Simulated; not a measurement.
# BaTiO3 (Pm-3m), ideal shear of a crystal plane

All numbers below come from DFT r2SCAN+U, scalar-relativistic, plane waves, PAW. Settings: plane waves to 500 eV, k-mesh 6×6×2 (Γ-centred), Gaussian smearing 0.05 eV. U_eff on d shells: Ti 4 eV. No spin polarisation. Energies are free energies at this smearing, counted from the undisturbed cell; pressure is positive in compression.

The undisturbed cell (relaxed at this level; it needn't be the usual structure):

```
Ba Ti O
1.0
     0.00000   -4.00361    0.00000
     0.00000    0.00000   -4.00361
    12.01083    0.00000    0.00000
Ba Ti O
3 3 9
Direct
  0.50000 0.50000 0.91667
  0.50000 0.50000 0.25000
  0.50000 0.50000 0.58333
  0.00000 0.00000 0.08333
  0.00000 0.00000 0.41667
  0.00000 0.00000 0.75000
  0.00000 0.00000 0.91667
  0.00000 0.00000 0.25000
  0.00000 0.00000 0.58333
  0.50000 0.00000 0.75000
  0.50000 0.00000 0.08333
  0.50000 0.00000 0.41667
  0.00000 0.50000 0.75000
  0.00000 0.50000 0.08333
  0.00000 0.50000 0.41667
```

The cut lies on the cell's a–b face, a (1 0 0) plane (indices in the standard cell, whose axes needn't be the Cartesian ones shown) of area 16.03 Å², between layers 2.00 Å apart. Vector c is tilted by f times 1·a − 1·b (length 5.662 Å) with the atoms' Cartesian places fixed: one unrelaxed fault a cell. The traction is dγ/du, the slope of γ against the slip u in Å. Some rows repeat others by symmetry and weren't run.

```
     f  γ (mJ/m²) traction (GPa)
0.0000          0             0.0
0.0833        662            27.6
0.1667       2447            45.1
0.2500       4653            47.0
0.3333       6921            49.7
0.5000      10153             0.0
0.6667       6921           -49.7
0.8333       2447           -45.1
```

Read off the first barrier and the stress needed to climb it, and compare with Frenkel's sinusoid.

The first sampled maximum lies at f = 0.500, a slip of 2.83 Å, with γ ≈ 10153 mJ/m², which stands in for the unstable fault energy γ_us, and the steepest sampled slope before it is 49.7 GPa. A sinusoid γ = γ_us sin²(πu/λ) with its maximum there has λ = 5.66 Å and a largest slope πγ_us/λ = 56.3 GPa (1 mJ/m² per Å = 0.01 GPa). The stand-in is too high: a rotation axis of order three or more passes through this point, so the curvature is the same in every direction of the plane and the point is a peak of the γ-surface, which slip goes round.

Is there a metastable fault on this line?

Apart from points where γ returns to about zero, no local minimum shows among the samples, so at this sampling the line offers no fault for a dislocation to split on; a fault can still lie off the line.

The cut is rigid; relaxing the faces lowers these energies and usually the stresses.

Cost: 6 runs of about 8.7 core-minutes in all, on Arm Neoverse V2 (shared hosts).